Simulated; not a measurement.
# Bands of VIr

```
V Ir
1.0
     2.89550   -3.37800    0.00000
     2.89550    3.37800    0.00000
     0.00000    0.00000    2.79600
V Ir
2 2
Cartesian
  1.6215 0.0000 0.0000
  4.1695 0.0000 0.0000
  2.8955 -1.8917 1.3980
  2.8955 1.8917 1.3980
```

Atoms are numbered in the order listed.

Conventional cell: a = 5.791 Å, b = 6.756 Å, c = 2.796 Å, α = 90.00°, β = 90.00°, γ = 90.00°. V (atom 1) has 3 V at 2.55 to 2.80 Å and 8 Ir at 2.61 to 2.68 Å as nearest neighbours. Ir (atom 3) has 8 V at 2.61 to 2.68 Å and 5 Ir at 2.80 to 2.97 Å as nearest neighbours.

The geometry is COD entry 2310206, unchecked; take it as a test cell.

The magnetic state is the one reached from the start moments; no search over orders was made, so it needn't be the ground state.

No spin–orbit coupling, which matters for the heavy atoms here.

Method: DFT, PBE, all-electron LAPW, scalar-relativistic.

The runs use a Γ-centred 8×8×13 k mesh, Fermi–Dirac smearing of 0.05 eV, basis error target 0.5 meV/atom, spin-polarised from start moments V1 1.5, V2 1.5 μB, ending with a cell moment of 0.48 μB.

Points in fractions of the reciprocal vectors of this cell: Γ (0, 0, 0), Y (-0.5, 0.5, 0), C0 (-0.434, 0.566, 0), Σ0 (0.434, 0.434, 0), Z (0, 0, 0.5), A0 (0.434, 0.434, 0.5), E0 (-0.434, 0.566, 0.5), T (-0.5, 0.5, 0.5). The path joins them by straight lines in the order Γ–Y–C0–Σ0–Γ–Z–A0–E0–T; legs that retrace an earlier one aren't tabulated. Energies are in eV from the Fermi level.

List the spin-down levels at E0 between -5 and 5 eV.

-4.83, -4.52, -3.79, -3.59, -1.40, -0.86, 0.01, 0.13, 0.51, 1.10, 1.15, 1.25, 1.72, 1.83, 2.32, 2.57, 2.78, 2.95, 3.25, 3.43.

List the spin-up levels at C0 between -5 and 5 eV.

-4.96, -4.87, -4.49, -3.99, -3.29, -2.83, -2.19, -2.03, -1.98, -1.80, -1.31, -1.01, -0.77, 0.24, 0.30, 0.61, 0.64, 0.76, 1.15, 1.72, 1.76, 3.26.

List the spin-up levels at E0 between -5 and 5 eV.

-4.86, -4.56, -3.80, -3.61, -1.41, -0.88, -0.22, -0.03, 0.47, 0.88, 1.06, 1.22, 1.60, 1.70, 2.11, 2.49, 2.68, 2.68, 3.18, 3.35.

What is the band gap?

none: bands cross the Fermi level, a metal.

Time and hardware: the run behind this (4 atoms in its input) needed 18 min (wall time) on one thread (processor not recorded). The program was a development build.
